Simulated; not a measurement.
The system is SnSb (Stistaite).

```xyz
2
Lattice="2.1534 1.2433 3.5737 -2.1534 1.2433 3.5737 0.0000 -2.4865 3.5737" Properties=species:S:1:pos:R:3 pbc="T T T"
Sb    0.0000    0.0000    5.3606
Sn    0.0000    0.0000    0.0000
```

Program: an electronic-structure code. Alike in all runs: cell as given; k mesh 8 × 8 × 8; cutoff (eV) 420.

**Question.** Order these runs on this cell by their pressure, lowest first.
A. level RPBE+D4; potentials or basis built-in PAW; spin SOC, no magnetisation; smearing fermi-dirac 0.1 eV; other keys hamiltonian.pseudopotentials = kind paw_fr; …
B. level RPBE; potentials or basis built-in PAW; spin off; smearing fermi-dirac 0.05 eV
C. level PBEsol+D3(BJ); potentials or basis built-in PAW polarizable; spin non-collinear, ferromagnetic start; smearing methfessel-paxton 0.1 eV

**Answer.** C (-3.4 GPa), A (-1.5 GPa), B (3.2 GPa).

Caveats: the PAW data sets come from PBE, with cores solved anew for the run's functional, which leaves a small shift of forces and pressure; pairwise dispersion overbinds metals, which lowers pressure and volume (some runs); the starting moments weren't kept (some runs).

Runs at the PBE level aren't shown here.

Timing: 3 timed runs behind this (inputs of 2 atoms) took 4.8 to 79 s of wall time each, on one thread of Arm Neoverse V1. Of these: PBEsol+D3(BJ) single point, 32 s. Launch command: `dft run input.yaml --threads 1 --pin off --max-ram 2560MiB --backend cpu --events-out ev --progress --plain --runs-dir out`. The hosts were shared with other jobs. The program was a development build.
